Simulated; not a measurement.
## TaRu: the effect of functional

TaRu:

```xyz
2
Lattice="1.6759 -2.3724 0.0000 1.6759 2.3724 0.0000 0.0000 0.0000 4.2172" Properties=species:S:1:pos:R:3 pbc="T T T"
Ta    1.6759    0.0000    2.1086
Ru    0.0000    0.0000    0.0000
```

The cell comes from a database or a generator and needn't be the stable form of this composition.

The cell isn't the ideal one: volume scaled by 1.04.

Alike in all runs:

- Program: an electronic-structure code
- Task: single point
- Potentials or basis: built-in PAW
- k mesh: 10 × 10 × 7
- Occupations: fermi-dirac, width 0.05 eV
- Spin: no spin polarisation

```tsv
functional	cutoff	pressure (GPa)
LDA	420 eV (not typed: the program's choice for these potentials)	-21.7
PBEsol	420 eV (not typed: the program's choice for these potentials)	-16.8
r2SCAN	500 eV (not typed: the program's choice for these potentials)	?
```

**Question.** What does the run with functional r2SCAN give?

**Answer.** Pressure -13.6 GPa.

Caveats: the PAW data sets come from PBE, with cores solved anew for the run's functional, which leaves a small shift of forces and pressure.

Wall-clock times with 2 atoms in the input: PBEsol single point, 10 s; LDA single point, 15 s; r2SCAN single point, 22 s. They ran on 2 threads of Intel Xeon at 2.5 GHz (Skylake/Cascade Lake). The times give a sense of scale, and aren't a controlled comparison. The hosts were shared, so the times are rough. The program was a development build.
